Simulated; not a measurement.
## Ta2CN: convergence with scf exx energy threshold

Input of the first run (scf exx energy threshold 0.01); the others differ in this setting and in those tied to it:

The input input.yaml:

```yaml
crystal:
  lattice:
    - [3.146767, 0.0, 0.0]
    - [0.0, 3.146767, 0.0]
    - [0.0, 0.0, 4.4577]
  atoms:
    - { symbol: Ta, position: [0.5, 0.5, 0.5] }
    - { symbol: Ta, position: [0.0, 0.0, 0.0] }
    - { symbol: "N", position: [0.5, 0.5, 0.0] }
    - { symbol: C, position: [0.0, 0.0, 0.5] }
hamiltonian:
  xc: pbe0
  pseudopotentials: { kind: paw }
kpoints:
  mp_grid: { grid: [4, 4, 3] }
scf:
  occupations: { method: fermi_dirac, width: 0.05 }
  exx: { energy_threshold: 0.01 }
output:
  forces: true
  stress: true
  eigenvalues: true
```

Potentials or basis: built-in PAW.

The run is started by

```sh
$ dft run input.yaml --threads 2 --pin off --max-ram 5632MiB --backend cpu --events-out ev --progress --plain --runs-dir out
```

The cell comes from a database or a generator and needn't be the stable form of this composition.

Hardware: 2 threads of Arm Neoverse V1, on a shared host.

```csv
scf exx energy threshold,"energy less the tightest run, at zero smearing (meV/atom)",SCF cycles,CPU time (s),peak memory (GiB)
0.01,0.00,28,21,0.68
0.001,0.00,30,22,0.68
0.0001,0.00,31,22,0.69
1e-05,0.00,31,22,0.68
1e-06,0.00,33,22,0.69
1e-07,0.00,36,25,0.69
```

Against the tightest run, the energy stays within 1 meV/atom from 0.01 on. The tightest run that finished is the yardstick and may itself not be fully converged.

Caveat, for the tightest run too: the k mesh is coarse (spacing up to 0.50 Å⁻¹), so the values aren't converged, least of all with exact exchange. The run has no spin-orbit coupling, so splittings on Ta are missing.
